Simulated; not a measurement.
**NMR crystallography of LiNbO₃: given against relaxed positions**

Start: a structure deposited in the COD, atoms as given.

Space group R3c:H (No. 161); a = 5.1502, c = 13.8653 Å, γ = 120.00°.

| site | Wyckoff | site symmetry | x | y | z |
| --- | --- | --- | --- | --- | --- |
| Li | 6a | 3. | 0.0000 | 0.0000 | 0.2750 |
| Nb | 6a | 3. | 0.0000 | 0.0000 | 0.0000 |
| O | 18b | 1 | 0.7148 | 0.6766 | 0.3914 |

One atom of each set is listed; the run and its k-mesh use a cell of 10 atoms with edges of 5.50, 5.50, 5.50 Å.

Computed with an electronic-structure code: DFT, PBE, plane waves and PAW, scalar-relativistic, 420 eV cutoff, Γ-centred 7×7×7 k-points, Fermi–Dirac smearing 0.02 eV.

The largest force at the start is 1.2 eV/Å. Relaxing the ions at fixed cell moves them by 0.061 Å at most (atom 4, Nb) and 0.037 Å rms.

```tsv
site	moved (Å)	first shell before	first shell after	V_zz before (10²¹ V/m²)	η before
Li	0.037	6 O at 2.06–2.26 Å	6 O at 2.05–2.24 Å	0.060	0.00
Nb	0.061	6 O at 1.84–2.18 Å	6 O at 1.88–2.14 Å	5.91	0.00
O	0.024	2 Nb at 1.84–2.18 Å, 2 Li at 2.06–2.26 Å	2 Nb at 1.88–2.14 Å, 2 Li at 2.05–2.24 Å	1.99	0.98
```

(1) How do the gradients change?

## Answers

(1) 

```json
{"site": "Li", "V_zz after": "0.059", "η after": "0.00", "change of V_zz": "0.00"}
{"site": "Nb", "V_zz after": "3.49", "η after": "0.00", "change of V_zz": "-2.42"}
{"site": "O", "V_zz after": "1.99", "η after": "0.99", "change of V_zz": "0.00"}
```

The largest change of V_zz is on Nb, from 5.91 to 3.49. In per cent, |V_zz| changes by -41 on Nb, 0 on O (all sites that start above 0.5).

Without spin–orbit coupling (the program notes it for Nb) the gradients can shift by some per cent, and by up to a factor of two, as the program warns. With these PAW files V_zz is typically within 2 to 3 % of all-electron values, but misses above 10 % occur on Li.

Of two timed runs behind this (inputs of 10 atoms), the shorter needed 7.5 s of wall time and the longer 23 s, on 4 threads of Intel Xeon Platinum 8259CL (Skylake/Cascade Lake). Launch command: `dft run input.yaml --threads 4 --pin off --max-ram 8192MiB --backend cpu --events-out ev --progress --plain --runs-dir out`. The hosts were shared with other jobs. The program was a development build.
